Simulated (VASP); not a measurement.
The system is LaTe.

```
CELL_PARAMETERS angstrom
3.93609 0.00000 0.00000
0.00000 3.93609 0.00000
0.00000 0.00000 3.93609
ATOMIC_POSITIONS crystal
La 0.00000 0.00000 0.00000
Te 0.50000 0.50000 0.50000
```

The cell comes from a database or a generator and needn't be the stable form of this composition.

* Program: VASP 6.6.1
* Task: single point
* Functional: PBE
* Potentials or basis: VASP PAW PBE potentials, release 64 (La, Te)
* Cutoff: 520 eV
* k mesh: 7 × 7 × 7
* Occupations: fermi-dirac, width 0.05 eV
* Spin: no spin polarisation

On this cell: pressure 0.1 GPa; largest force zero by symmetry; band gap on the k mesh none (metal or under the smearing width).

The same run follows on a disturbed copy (atoms moved at random, drawn with an rms of 0.05 Å):

```xyz
2
Lattice="3.9361 0.0000 0.0000 0.0000 3.9361 0.0000 0.0000 0.0000 3.9361" Properties=species:S:1:pos:R:3 pbc="T T T"
La   -0.0021    0.0423   -0.0248
Te    1.9767    1.9460    1.9673
```

Task: What does the disturbed cell give?

Result: The energy (extrapolated to zero smearing) moves by +3.2 meV/atom; pressure 0.2 GPa; largest force 0.188 eV/Å; band gap on the k mesh none (metal or under the smearing width).

Forces in eV/Å, atoms in the order of the input:
```
La   0.029 -0.174  0.066
Te  -0.029  0.174 -0.066
```

Stress tensor (GPa, compression positive):
```
 0.20 -0.03  0.01
-0.03  0.17 -0.06
 0.01 -0.06  0.20
```

Of two timed runs behind this (PBE single point; inputs of 2 atoms), the shorter needed 25 s of wall time and the longer 2.8 min, on one MPI rank of AMD EPYC 7R43 (Zen 3). Launch command: `mpirun -np 1 vasp_std > vasp.out`. The hosts were shared with other jobs, which can slow a run.
